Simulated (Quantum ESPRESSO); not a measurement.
# MnIr (P4/mmm) in Quantum ESPRESSO: further runs

The runs below take MnIr through phonons, energy-loss spectrum, with PBE, LDA.

All numbers are computed with Quantum ESPRESSO 7.5; they aren't measurements. Logs are shortened: lines on timing, memory, paths and dates and some standing lists are left out, and cuts for length are marked.

### Step 1. Starting point

The structure is tetragonal, space group P4/mmm (No. 123). The conventional cell has a = 2.726 Å, b = 2.726 Å, c = 3.643 Å, α = 90.00°, β = 90.00°, γ = 90.00°. Around Ir (site symmetry 4/mmm) lie 8 Mn at 2.65 Å and 4 Ir at 2.73 Å. Around Mn (site symmetry 4/mmm) lie 8 Ir at 2.65 Å and 4 Mn at 2.73 Å.

### Step 2. Phonons, PBE, collinear spin, ferromagnetic start

pw.in reads:

```
&CONTROL
  calculation = 'scf'
  prefix = 'pwscf'
  outdir = './tmp'
  pseudo_dir = './pseudo'
  tprnfor = .true.
  tstress = .true.
  disk_io = 'low'
/
&SYSTEM
  ibrav = 0
  celldm(1) = 8
  nat = 2
  ntyp = 2
  ecutwfc = 45
  ecutrho = 360
  nbnd = 25
  occupations = 'smearing'
  smearing = 'mv'
  degauss = 0.01999163
  nspin = 2
  starting_magnetization(1) = 0.04
  starting_magnetization(2) = 0.2667
/
&ELECTRONS
  conv_thr = 4d-10
  electron_maxstep = 120
  mixing_beta = 0.3
/
ATOMIC_SPECIES
Ir   192.2170 ir_pbe_v1.2.uspp.F.UPF
Mn    54.9380 mn_pbe_v1.5.uspp.F.UPF
CELL_PARAMETERS alat
  0.6438997620590   0.0000000000000   0.0000000000000
  0.0000000000000   0.6438997620590   0.0000000000000
  0.0000000000000   0.0000000000000   0.8605340340015
ATOMIC_POSITIONS crystal
Ir     0.0000000000    0.0000000000    0.0000000000
Mn     0.5000000000    0.5000000000    0.5000000000
K_POINTS automatic
8 8 6 0 0 0
```

relax.in reads:

```
&CONTROL
  calculation = 'vc-relax'
  prefix = 'pwscf'
  outdir = './tmp'
  pseudo_dir = './pseudo'
  tprnfor = .true.
  tstress = .true.
  disk_io = 'low'
  nstep = 40
  forc_conv_thr = 0.0001
  etot_conv_thr = 1d-06
/
&SYSTEM
  ibrav = 0
  celldm(1) = 8
  nat = 2
  ntyp = 2
  ecutwfc = 45
  ecutrho = 360
  nbnd = 25
  occupations = 'smearing'
  smearing = 'mv'
  degauss = 0.01999163
  nspin = 2
  starting_magnetization(1) = 0.04
  starting_magnetization(2) = 0.2667
/
&ELECTRONS
  conv_thr = 4d-10
  electron_maxstep = 120
  mixing_beta = 0.3
/
&IONS
  ion_dynamics = 'bfgs'
/
&CELL
  cell_dynamics = 'bfgs'
  press = 0
  press_conv_thr = 0.2
/
ATOMIC_SPECIES
Ir   192.2170 ir_pbe_v1.2.uspp.F.UPF
Mn    54.9380 mn_pbe_v1.5.uspp.F.UPF
CELL_PARAMETERS alat
  0.6438997620590   0.0000000000000   0.0000000000000
  0.0000000000000   0.6438997620590   0.0000000000000
  0.0000000000000   0.0000000000000   0.8605340340015
ATOMIC_POSITIONS crystal
Ir     0.0000000000    0.0000000000    0.0000000000
Mn     0.5000000000    0.5000000000    0.5000000000
K_POINTS automatic
8 8 6 0 0 0
```

scf2.in reads:

```
&CONTROL
  calculation = 'scf'
  prefix = 'pwscf'
  outdir = './tmp'
  pseudo_dir = './pseudo'
  tprnfor = .true.
  tstress = .true.
  disk_io = 'low'
/
&SYSTEM
  ibrav = 0
  celldm(1) = 8
  nat = 2
  ntyp = 2
  ecutwfc = 45
  ecutrho = 360
  nbnd = 25
  occupations = 'smearing'
  smearing = 'mv'
  degauss = 0.01999163
  nspin = 2
  starting_magnetization(1) = 0.04
  starting_magnetization(2) = 0.2667
/
&ELECTRONS
  conv_thr = 1d-13
  electron_maxstep = 120
  mixing_beta = 0.3
  startingpot = 'file'
  startingwfc = 'file'
/
ATOMIC_SPECIES
Ir   192.2170 ir_pbe_v1.2.uspp.F.UPF
Mn    54.9380 mn_pbe_v1.5.uspp.F.UPF
CELL_PARAMETERS alat
  0.6701519367111   0.0000000000000   0.0000000000000
  0.0000000000000   0.6701519367111   0.0000000000000
  0.0000000000000   0.0000000000000   0.8097943658255
ATOMIC_POSITIONS crystal
Ir     0.0000000000    0.0000000000    0.0000000000
Mn     0.5000000000    0.5000000000    0.5000000000
K_POINTS automatic
8 8 6 0 0 0
```

ph.in reads:

```
phonons of MnIr
&INPUTPH
  prefix = 'pwscf'
  outdir = './tmp'
  tr2_ph = 1d-18
  fildyn = 'dyn'
  niter_ph = 90
  alpha_mix(1) = 0.4
/
0.0000000000 0.0000000000 0.0000000000
```

dynmat.in reads:

```
&INPUT
  fildyn = 'dyn'
  asr = 'crystal'
  filout = 'dynmat.disp'
  fileig = 'dynmat.eig'
/
```

Potentials or basis: GBRV 1.5 PBE.

Started as:

```bash
> OMP_NUM_THREADS=1 pw.x -in pw.in > pw.out
> OMP_NUM_THREADS=1 pw.x -in relax.in > relax.out
> OMP_NUM_THREADS=1 pw.x -in scf2.in > scf2.out
> OMP_NUM_THREADS=1 ph.x -in ph.in > ph.out
> OMP_NUM_THREADS=1 dynmat.x -in dynmat.in > dynmat.out
```

pw.out:

```text
This program is part of the open-source Quantum ESPRESSO suite
     for quantum simulation of materials; please cite
[... 9 lines left out ...]
     --------------------
     sticks:   dense  smooth     PW     G-vecs:    dense   smooth      PW
     Sum         757     373    121                21093     7473    1393

     Using Slab Decomposition

     bravais-lattice index     =            0
     lattice parameter (alat)  =       8.0000  a.u.
     unit-cell volume          =     182.6731 (a.u.)^3
     number of atoms/cell      =            2
     number of atomic types    =            2
     number of electrons       =        30.00
     number of Kohn-Sham states=           25
     kinetic-energy cutoff     =      45.0000  Ry
     charge density cutoff     =     360.0000  Ry
     scf convergence threshold =      4.0E-10
     mixing beta               =       0.3000
     number of iterations used =            8  plain     mixing
     Exchange-correlation=  SLA  PW   PBX  PBC
                           (   1   4   3   4   0   0   0)

     celldm(1)=   8.000000  celldm(2)=   0.000000  celldm(3)=   0.000000
     celldm(4)=   0.000000  celldm(5)=   0.000000  celldm(6)=   0.000000

     crystal axes: (cart. coord. in units of alat)
               a(1) = (   0.643900   0.000000   0.000000 )
               a(2) = (   0.000000   0.643900   0.000000 )
               a(3) = (   0.000000   0.000000   0.860534 )

     reciprocal axes: (cart. coord. in units 2 pi/alat)
               b(1) = (  1.553037  0.000000  0.000000 )
               b(2) = (  0.000000  1.553037  0.000000 )
               b(3) = (  0.000000  0.000000  1.162069 )

     PseudoPot. # 1 for Ir read from file:
     ir_pbe_v1.2.uspp.F.UPF
     Pseudo is Ultrasoft + core correction, Zval = 15.0
     Generated by new atomic code, or converted to UPF format
     Using radial grid of  983 points,  7 beta functions with:
                l(1) =   0
                l(2) =   0
                l(3) =   1
                l(4) =   1
                l(5) =   1
                l(6) =   2
                l(7) =   2
     Q(r) pseudized with  8 coefficients,  rinner =    1.400   1.400   1.400
                                                       1.400   1.400

     PseudoPot. # 2 for Mn read from file:
     mn_pbe_v1.5.uspp.F.UPF
     Pseudo is Ultrasoft + core correction, Zval = 15.0
     Generated by new atomic code, or converted to UPF format
     Using radial grid of  859 points,  6 beta functions with:
                l(1) =   0
                l(2) =   0
                l(3) =   1
                l(4) =   1
                l(5) =   2
                l(6) =   2
     Q(r) pseudized with  8 coefficients,  rinner =    0.950   0.950   0.950
                                                       0.950   0.950

     atomic species   valence    mass     pseudopotential
     Ir               15.00   192.21700     Ir( 1.00)
     Mn               15.00    54.93800     Mn( 1.00)

     Starting magnetic structure
     atomic species   magnetization
     Ir              0.040
     Mn              0.267

     16 Sym. Ops., with inversion, found

   Cartesian axes

     site n.     atom                  positions (alat units)
         1        Ir     tau(   1) = (   0.0000000   0.0000000   0.0000000  )
         2        Mn     tau(   2) = (   0.3219499   0.3219499   0.4302670  )

     number of k points=    60  Marzari-Vanderbilt smearing, width (Ry)=  0.0200
                       cart. coord. in units 2pi/alat
        k(    1) = (   0.0000000   0.0000000   0.0000000), wk =   0.0026042
        k(    2) = (   0.0000000   0.0000000   0.1936782), wk =   0.0052083
        k(    3) = (   0.0000000   0.0000000   0.3873564), wk =   0.0052083
        k(    4) = (   0.0000000   0.0000000  -0.5810345), wk =   0.0026042
        k(    5) = (   0.0000000   0.1941296   0.0000000), wk =   0.0104167
        k(    6) = (   0.0000000   0.1941296   0.1936782), wk =   0.0208333
[... 52 lines left out ...]
        k(   59) = (  -0.7765184  -0.7765184   0.3873564), wk =   0.0052083
        k(   60) = (  -0.7765184  -0.7765184  -0.5810345), wk =   0.0026042

     Dense  grid:    21093 G-vectors     FFT dimensions: (  32,  32,  45)

     Smooth grid:     7473 G-vectors     FFT dimensions: (  24,  24,  30)

     Check: negative core charge=   -0.000011
     Generating pointlists ...
     new r_m :   0.2584 (alat units)  2.0673 (a.u.) for type    1
     new r_m :   0.2584 (alat units)  2.0673 (a.u.) for type    2

     Initial potential from superposition of free atoms

     starting charge      28.9999, renormalised to      30.0000

     negative rho (up, down):  1.926E-01 1.780E-01
     Starting wfcs are   25 randomized atomic wfcs

     Self-consistent Calculation

     iteration #  1     ecut=    45.00 Ry     beta= 0.30
     Davidson diagonalization with overlap
     ethr =  1.00E-02,  avg # of iterations =  4.6

     negative rho (up, down):  1.741E-01 1.631E-01

     total energy              =    -392.82971734 Ry
     estimated scf accuracy    <       1.91810237 Ry

     total magnetization       =     2.35 Bohr mag/cell
     absolute magnetization    =     2.54 Bohr mag/cell

     iteration #  2     ecut=    45.00 Ry     beta= 0.30
     Davidson diagonalization with overlap
     ethr =  6.39E-03,  avg # of iterations =  1.4

     negative rho (up, down):  1.677E-01 1.594E-01

     total energy              =    -392.93357485 Ry
     estimated scf accuracy    <       0.24136643 Ry

     total magnetization       =     2.89 Bohr mag/cell
     absolute magnetization    =     3.04 Bohr mag/cell

     iteration #  3     ecut=    45.00 Ry     beta= 0.30
     Davidson diagonalization with overlap
     ethr =  8.05E-04,  avg # of iterations =  2.4

     negative rho (up, down):  1.646E-01 1.571E-01

     total energy              =    -392.90367653 Ry
     estimated scf accuracy    <       1.37839438 Ry

     total magnetization       =     2.32 Bohr mag/cell
     absolute magnetization    =     2.59 Bohr mag/cell

     iteration #  4     ecut=    45.00 Ry     beta= 0.30
     Davidson diagonalization with overlap
     ethr =  8.05E-04,  avg # of iterations =  1.3

     negative rho (up, down):  1.608E-01 1.562E-01

     total energy              =    -393.00224052 Ry
     estimated scf accuracy    <       0.01254392 Ry

     total magnetization       =     2.94 Bohr mag/cell
     absolute magnetization    =     3.14 Bohr mag/cell

     iteration #  5     ecut=    45.00 Ry     beta= 0.30
     Davidson diagonalization with overlap
     ethr =  4.18E-05,  avg # of iterations =  4.5

     negative rho (up, down):  1.579E-01 1.557E-01

     total energy              =    -393.00465567 Ry
     estimated scf accuracy    <       0.00497615 Ry

     total magnetization       =     2.76 Bohr mag/cell
     absolute magnetization    =     3.06 Bohr mag/cell

     iteration #  6     ecut=    45.00 Ry     beta= 0.30
     Davidson diagonalization with overlap
     ethr =  1.66E-05,  avg # of iterations =  2.1

     negative rho (up, down):  1.574E-01 1.570E-01

     total energy              =    -393.00533047 Ry
     estimated scf accuracy    <       0.00043420 Ry

     total magnetization       =     2.73 Bohr mag/cell
     absolute magnetization    =     3.07 Bohr mag/cell

     iteration #  7     ecut=    45.00 Ry     beta= 0.30
     Davidson diagonalization with overlap
     ethr =  1.45E-06,  avg # of iterations =  3.2

     negative rho (up, down):  1.566E-01 1.573E-01

     total energy              =    -393.00548382 Ry
     estimated scf accuracy    <       0.00054789 Ry

     total magnetization       =     2.67 Bohr mag/cell
     absolute magnetization    =     3.05 Bohr mag/cell

     iteration #  8     ecut=    45.00 Ry     beta= 0.30
     Davidson diagonalization with overlap
     ethr =  1.45E-06,  avg # of iterations =  1.6

     negative rho (up, down):  1.564E-01 1.578E-01

     total energy              =    -393.00557679 Ry
     estimated scf accuracy    <       0.00011193 Ry

     total magnetization       =     2.65 Bohr mag/cell
     absolute magnetization    =     3.04 Bohr mag/cell

     iteration #  9     ecut=    45.00 Ry     beta= 0.30
     Davidson diagonalization with overlap
     ethr =  3.73E-07,  avg # of iterations =  1.0

     negative rho (up, down):  1.562E-01 1.578E-01

     total energy              =    -393.00559870 Ry
     estimated scf accuracy    <       0.00004900 Ry

     total magnetization       =     2.62 Bohr mag/cell
     absolute magnetization    =     3.02 Bohr mag/cell

     iteration # 10     ecut=    45.00 Ry     beta= 0.30
     Davidson diagonalization with overlap
     ethr =  1.63E-07,  avg # of iterations =  1.1
[... 13 lines left out ...]
     negative rho (up, down):  1.561E-01 1.578E-01

     total energy              =    -393.00561336 Ry
     estimated scf accuracy    <       0.00000854 Ry

     total magnetization       =     2.59 Bohr mag/cell
     absolute magnetization    =     3.00 Bohr mag/cell

     iteration # 12     ecut=    45.00 Ry     beta= 0.30
     Davidson diagonalization with overlap
     ethr =  2.85E-08,  avg # of iterations =  2.0

     negative rho (up, down):  1.561E-01 1.578E-01

     total energy              =    -393.00562371 Ry
     estimated scf accuracy    <       0.00000173 Ry

     total magnetization       =     2.57 Bohr mag/cell
     absolute magnetization    =     2.97 Bohr mag/cell

     iteration # 13     ecut=    45.00 Ry     beta= 0.30
     Davidson diagonalization with overlap
     ethr =  5.77E-09,  avg # of iterations =  2.0

     negative rho (up, down):  1.561E-01 1.578E-01

     total energy              =    -393.00562778 Ry
     estimated scf accuracy    <       0.00000013 Ry

     total magnetization       =     2.56 Bohr mag/cell
     absolute magnetization    =     2.96 Bohr mag/cell

     iteration # 14     ecut=    45.00 Ry     beta= 0.30
     Davidson diagonalization with overlap
     ethr =  4.44E-10,  avg # of iterations =  2.4

     negative rho (up, down):  1.561E-01 1.578E-01

     total energy              =    -393.00562857 Ry
     estimated scf accuracy    <       0.00000003 Ry

     total magnetization       =     2.56 Bohr mag/cell
     absolute magnetization    =     2.95 Bohr mag/cell

     iteration # 15     ecut=    45.00 Ry     beta= 0.30
     Davidson diagonalization with overlap
     ethr =  9.85E-11,  avg # of iterations =  1.6

     negative rho (up, down):  1.561E-01 1.578E-01

     total energy              =    -393.00562860 Ry
     estimated scf accuracy    <          4.1E-09 Ry

     total magnetization       =     2.56 Bohr mag/cell
     absolute magnetization    =     2.96 Bohr mag/cell

     iteration # 16     ecut=    45.00 Ry     beta= 0.30
     Davidson diagonalization with overlap
     ethr =  1.38E-11,  avg # of iterations =  2.3

     negative rho (up, down):  1.561E-01 1.578E-01

     total energy              =    -393.00562862 Ry
     estimated scf accuracy    <          1.6E-09 Ry

     total magnetization       =     2.56 Bohr mag/cell
     absolute magnetization    =     2.96 Bohr mag/cell

     iteration # 17     ecut=    45.00 Ry     beta= 0.30
     Davidson diagonalization with overlap
     ethr =  5.18E-12,  avg # of iterations =  2.0

     negative rho (up, down):  1.561E-01 1.578E-01

     Magnetic moment per site  (integrated on atomic sphere of radius R)
     atom   1 (R=0.258)  charge= 12.5929  magn= -0.1291
     atom   2 (R=0.258)  charge= 13.6420  magn=  2.6645

     End of self-consistent calculation

     Number of k-points >= 100: set verbosity='high' to print the bands.

     the Fermi energy is    20.7481 ev

!    total energy              =    -393.00562863 Ry
     estimated scf accuracy    <          8.6E-11 Ry
     smearing contrib. (-TS)   =      -0.00006123 Ry
     internal energy E=F+TS    =    -393.00556740 Ry

     The total energy is F=E-TS. E is the sum of the following terms:
     one-electron contribution =     -98.87121296 Ry
     hartree contribution      =      71.45708253 Ry
     xc contribution           =     -76.99608776 Ry
     ewald contribution        =    -288.59534921 Ry

     total magnetization       =     2.56 Bohr mag/cell
     absolute magnetization    =     2.96 Bohr mag/cell

     convergence has been achieved in  17 iterations

     negative rho (up, down):  1.561E-01 1.578E-01

     Forces acting on atoms (cartesian axes, Ry/au):

     atom    1 type  1   force =     0.00000000    0.00000000    0.00000000
     atom    2 type  2   force =     0.00000000    0.00000000    0.00000000

     Total force =     0.000000     Total SCF correction =     0.000000

     Computing stress (Cartesian axis) and pressure

     negative rho (up, down):  1.561E-01 1.578E-01
          total   stress  (Ry/bohr**3)                   (kbar)     P=       -5.11
   0.00008216   0.00000000   0.00000000           12.09        0.00        0.00
   0.00000000   0.00008216   0.00000000            0.00       12.09        0.00
   0.00000000   0.00000000  -0.00026855            0.00        0.00      -39.50

=------------------------------------------------------------------------------=
   JOB DONE.
=------------------------------------------------------------------------------=
```

It took 26 min on 1 thread of Arm Neoverse V1, shared host; peak memory 0.18 GiB.

What came out:

- Free energy: -5347.1414 eV
- Relaxed volume: 13.80 Å³/atom
- Relaxed cell: a = 2.837 Å, b = 2.837 Å, c = 3.428 Å, α = 90.00°, β = 90.00°, γ = 90.00°
- Space group after relaxing (to 0.05 Å): P4/mmm (No. 123)
- Pressure after relaxing: 0.1 GPa
- Band gap on the k mesh: none (metal or under the smearing width)
- Net moment: 3.29 μB per cell
- Absolute moment: 3.42 μB per cell
- Site moments: Ir +0.13; Mn +3.10 μB
- Valence electrons inside the program's atomic spheres: Ir 12.59; Mn 13.64
- Highest phonon frequency at Γ: 227 cm⁻¹

The path:
| step | energy change (eV) | largest force (eV/Å) | pressure (GPa) | volume (Å³) |
| --- | --- | --- | --- | --- |
| 1 | 0.0000 | 0.0000 | -0.51 | 27.07 |
| 2 | -0.0047 | 0.0000 | 0.68 | 27.00 |
| 3 | -0.0101 | 0.0000 | 1.31 | 27.03 |
| 4 | -0.0174 | 0.0000 | 1.33 | 27.16 |
| 5 | -0.0243 | 0.0000 | 0.48 | 27.42 |
| 6 | -0.0265 | 0.0000 | -0.24 | 27.61 |
| 7 | -0.0266 | 0.0000 | -0.17 | 27.61 |
| 8 | -0.0266 | 0.0000 | -0.05 | 27.60 |
| 9 | -0.0266 | 0.0000 | 0.00 | 27.59 |

Final structure:
```cif
data_structure
_symmetry_space_group_name_H-M 'P 1'
_symmetry_Int_Tables_number 1
_cell_length_a 2.8370
_cell_length_b 2.8370
_cell_length_c 3.4282
_cell_angle_alpha 90.000
_cell_angle_beta 90.000
_cell_angle_gamma 90.000
_cell_volume 27.59
loop_
_atom_site_label
_atom_site_type_symbol
_atom_site_fract_x
_atom_site_fract_y
_atom_site_fract_z
_atom_site_occupancy
Ir1 Ir 0.00000 0.00000 0.00000 1
Mn1 Mn 0.50000 0.50000 0.50000 1
```

Phonon frequencies in cm⁻¹ (negative: imaginary):
```
              q point         frequencies
(0.000, 0.000, 0.000)  -4 5 5 195 195 227
```

Optical modes at Γ, degenerate ones joined:
| cm⁻¹ | components | symmetry | active in |
| --- | --- | --- | --- |
| 195 | 2 | Eu | IR |
| 227 | 1 | A2u | IR |

Caveat: the mesh is thin for the phonons of a metal.

[end of part 1 of 2]
